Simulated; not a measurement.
The cell is a 10-atom cell of Ba₂MgWO₆ started from a crystallographic database; cell and atoms were relaxed with r2SCAN. The symmetry is Fm-3m (No. 225, cubic); conventional cell a = 8.113 Å, 13.35 Å³ an atom. Ba is surrounded by 12 O at 2.87 Å; Mg is surrounded by 6 O at 2.13 Å; W is surrounded by 6 O at 1.93 Å; O is surrounded by 1 W at 1.93 Å and 1 Mg at 2.13 Å and 4 Ba at 2.87 Å.

```
Ba Mg W O
1.0
     0.00000    4.05646    4.05646
     4.05646    0.00000    4.05646
     4.05646    4.05646    0.00000
Ba Mg W O
2 1 1 6
Direct
  0.25000 0.25000 0.25000
  0.75000 0.75000 0.75000
  0.00000 0.00000 0.00000
  0.50000 0.50000 0.50000
  0.73802 0.26198 0.26198
  0.26198 0.73802 0.26198
  0.26198 0.73802 0.73802
  0.73802 0.26198 0.73802
  0.26198 0.26198 0.73802
  0.73802 0.73802 0.26198
```

4 runs of the program on this cell differ in the functional (and in the settings that go with it). Levels are in eV from each run's valence top; v1 is the last filled band, c1 the first empty one.

Run A, mean stress +3.7 GPa (compression positive):
```tsv
point	v5	v3	v1	c1	c2	c3
Γ	-0.29	0.00	0.00	3.28	3.28	3.28
X	-0.95	-0.77	-0.05	2.99	4.12	4.12
U	-0.98	-0.78	-0.20	3.26	3.93	3.98
```

Run B, mean stress -1.6 GPa (compression positive):
```tsv
point	v5	v3	v1	c1	c2	c3
Γ	-0.30	0.00	0.00	4.63	4.63	4.63
X	-1.00	-0.84	-0.05	4.34	5.56	5.56
U	-1.04	-0.84	-0.22	4.62	5.35	5.40
```

Run C, mean stress 0.0 GPa (compression positive):
```tsv
point	v5	v3	v1	c1	c2	c3
Γ	-0.30	0.00	0.00	3.62	3.62	3.62
X	-0.97	-0.80	-0.05	3.33	4.44	4.44
U	-1.01	-0.79	-0.20	3.59	4.25	4.30
```

Run D, mean stress -1.6 GPa (compression positive):
```tsv
point	v5	v3	v1	c1	c2	c3
Γ	-0.30	0.00	0.00	5.40	5.40	5.40
X	-1.00	-0.83	-0.06	5.10	6.34	6.34
U	-1.04	-0.85	-0.22	5.39	6.13	6.18
```

**Question.** Match the runs to PBE, r2SCAN, HSE06, PBE0.

**Answer.** A is PBE, B is HSE06, C is r2SCAN, D is PBE0. In order of the gap: PBE 2.99, r2SCAN 3.33, HSE06 4.34, PBE0 5.10 eV. The stress vanishes for r2SCAN, which relaxed the cell.

No spin polarisation and no zero-point or thermal motion.

No spin-orbit coupling is included; it can move band edges with weight on the heavy atoms by tenths of an eV.

The program warns that its thresholds are loose for a hybrid's stress.

The meshes of the hybrids are coarse, so their gaps aren't converged to the digits shown.

Wall time of the runs with 10 atoms in the input: PBE band structure, 5.9 s on 2 threads; r2SCAN single point, 6.6 s on 2 threads; PBE relaxation, 16 s on 2 threads; r2SCAN relaxation, 20 s on 2 threads; HSE06 single point, 75 s on one NVIDIA H100 GPU, with 2 threads; PBE0 single point, 79 s on one NVIDIA H100 GPU, with 2 threads. They ran on 2 threads of AMD EPYC 7R13 (Zen 3), plus one NVIDIA H100 GPU for 2 of the runs. This isn't a like-for-like benchmark. The hosts were shared, so the times are rough. The program was a development build.
